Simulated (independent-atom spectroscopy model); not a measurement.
Ion backscattering of LiBi₃Br₂O₄

Material: LiBi₃Br₂O₄, density 7.148 g/cm³ (from a DFT-relaxed cell). Simulated ion backscattering from a thin film (Rutherford cross sections with L'Ecuyer screening, mean atomic weights, no energy loss or resonances); ideal resolution, and atoms about as light as the ion give no peak.

Input settings:

```yaml
task: "rbs"
elements: ["Li", "Bi", "Br", "O"]
counts: [1, 3, 2, 4]
density: 7.148   # g/cm^3
ion: "He"
ion_energy: 2.3   # MeV
scattering_angle: 165   # deg
```

Conditions: 2.3 MeV ⁴He ions, scattering angle 165°.

```tsv
energy (keV)	assignment	relative intensity	kinematic factor	cross section (b/sr)
172	Li	0.020	0.0750	0.00416
842	O	1.1	0.3659	0.0572
1889	Br	11.9	0.8211	1.23
2133	Bi	100.0	0.9275	6.87
```

Q: How do the shares of the listed intensity compare with the atomic fractions?

A: Bi: 88.4 % of the intensity, 30.0 % of the atoms; Br: 10.6 % of the intensity, 20.0 % of the atoms; O: 1.0 % of the intensity, 40.0 % of the atoms; Li: 0.0 % of the intensity, 10.0 % of the atoms. The Rutherford cross section grows roughly as Z².
